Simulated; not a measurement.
# Al2O3: clamped-ion strain scan

All numbers below come from DFT PBE+D3(BJ), scalar-relativistic, plane waves, PAW. The runs took a 420 eV cutoff, a Γ-centred 12×12×4 mesh and Gaussian smearing (0.05 eV). No spin polarisation. Energies are free energies at this smearing, counted from the undisturbed cell; pressure is positive in compression.

Zero of the scan (as given, not relaxed at this level; it stands at -1.7 GPa; this form isn't the usual structure):

```yaml
crystal:
  lattice:
    - [2.88432, 0.00000, 0.00000]
    - [-1.44216, 2.49790, 0.00000]
    - [0.00000, 0.00000, 9.33675]
  atoms:
    - { symbol: Al, position: [0.00000, 0.00000, 0.14999] }
    - { symbol: Al, position: [0.00000, 0.00000, 0.85001] }
    - { symbol: O, position: [0.33333, 0.66667, 0.22232] }
    - { symbol: O, position: [0.66667, 0.33333, 0.00000] }
    - { symbol: O, position: [0.33333, 0.66667, 0.77768] }
```

The cell is strained by ε times the Voigt pattern (0, 0, 0, 1, 0, 0) (xx, yy, zz, yz, xz, xy; engineering shear) with fractional coordinates fixed.

```csv
ε,ΔE (meV/atom),"stress summed along the pattern (GPa, tension positive)",gap on the mesh (eV)
-0.0600,8.0,-3.24,4.77
-0.0300,2.0,-1.61,4.79
0.0000,0.0,0.00,4.79
0.0075,0.1,0.40,4.79
0.0150,0.5,0.80,4.79
0.0225,1.1,1.21,4.79
0.0375,3.1,2.01,4.78
0.0450,4.5,2.42,4.78
0.0525,6.1,2.83,4.77
```

By symmetry 0.0600 repeats -0.0600, -0.0450 repeats 0.0450, 0.0300 repeats -0.0300, -0.0150 repeats 0.0150 in energy, with the opposite slope along the path.

Cost: 9 runs of about 4.6 core-minutes in all, on Intel Xeon Processor @ 2.50GHz (Skylake/Cascade Lake) (shared hosts).